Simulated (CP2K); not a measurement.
**CsI in CP2K: the effect of functional**

The system is CsI.

```
Cs I
1.0
     5.52262    0.00000    0.00000
     2.76131    4.78273    0.00000
     2.76131    1.59424    4.50920
Cs I
1 1
Direct
  0.00000 0.00000 0.00000
  0.50000 0.50000 0.50000
```

The cell comes from a database or a generator and needn't be the stable form of this composition.

Alike in all runs:

| Quantity | Value |
| --- | --- |
| Program | CP2K 2026.2 |
| Potentials or basis | POTENTIAL_UZH Cs GTH-PBE-q9, I GTH-PBE-q7; TZVP-MOLOPT-PBE-GTH basis |
| Density cutoff | 9184 eV |
| k mesh | 6 × 6 × 6 |
| Occupations | fermi-dirac, width 0.05 eV |
| Spin | no spin polarisation |

```tsv
functional	gap on the mesh (eV)	pressure (GPa)
LDA	3.46	-1.0
PBEsol	3.71	-0.3
rev-vdW-DF2	3.67	-0.2
PW91	3.91	0.3
WC	3.80	-0.2
HLE17	?	?
```

Question: What does the run with functional HLE17 give?

Answer: gap on the mesh 5.35 eV; pressure 0.3 GPa.

Caveats: the potentials were made for another functional, which shifts forces and pressure; spin-orbit coupling is left out, which moves the levels of the heavy elements; the basis of atomic orbitals isn't converged, which shifts pressures, moduli and gaps; the potentials were made for a functional far from this one (some runs).

Runs at the PBE level aren't shown here.

Wall time of the runs with 2 atoms in the input: LDA band structure, 21 s; PBEsol band structure, 24 s; PW91 single point, 29 s; WC single point, 32 s; rev-vdW-DF2 single point, 42 s; HLE17 band structure, 94 s. They ran on one thread of Arm Neoverse V1. This isn't a like-for-like benchmark. The hosts were shared with other jobs, which can slow a run.
